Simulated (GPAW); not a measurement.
Crystal: Zn.

```xyz
2
Lattice="2.6700 0.0000 0.0000 -1.3350 2.3123 0.0000 0.0000 0.0000 4.9660" Properties=species:S:1:pos:R:3 pbc="T T T"
Zn    1.3350    0.7708    3.7245
Zn    0.0000    1.5415    1.2415
```

* Program: GPAW 26.7.0
* Task: relaxation of cell and atoms
* Functional: PBEsol
* Potentials or basis: PAW data sets generated in the run's folder for this functional
* Cutoff: 600 eV
* Basis: pw
* k mesh: 8 × 8 × 4
* Occupations: fermi-dirac, width 0.05 eV
* Spin: no spin polarisation

At the start: pressure -5.7 GPa; volume 15.33 Å³/atom.

Problem. Where does the relaxation end?

Solution. Over 10 steps the energy falls by 53.6 meV/atom and the volume is 13.92 Å³/atom (-9.2 %); space group P6_3/mmc (No. 194, to 0.05 Å).

Step by step:
```csv
step,energy change (eV),largest force (eV/Å),pressure (GPa),volume (Å³)
1,0.0000,0.0000,-5.70,30.66
2,-0.0125,0.0000,-5.01,30.30
3,-0.0547,0.0000,2.28,27.63
4,-0.0590,0.0000,0.63,28.07
5,-0.0630,0.0000,-0.02,28.22
6,-0.0753,0.0000,-1.10,28.26
7,-0.1048,0.0001,1.55,27.42
8,-0.1068,0.0000,-0.11,27.87
9,-0.1072,0.0001,-0.14,27.88
10,-0.1072,0.0001,0.02,27.83
```

Final structure:
```yaml
crystal:
  lattice:
    - [2.68321, 0.00000, 0.00000]
    - [-1.34161, 2.32373, 0.00000]
    - [0.00000, 0.00000, 4.46400]
  atoms:
    - { symbol: Zn, position: [0.66667, 0.33333, 0.75000] }
    - { symbol: Zn, position: [0.33333, 0.66667, 0.25000] }
```

Caveat: the real-space grid changes only in steps as the cell moves.

The PBEsol cell relaxation behind this (2 atoms in its input) took 1.8 min (wall time) on one thread of Arm Neoverse V1. The host was shared with other jobs.
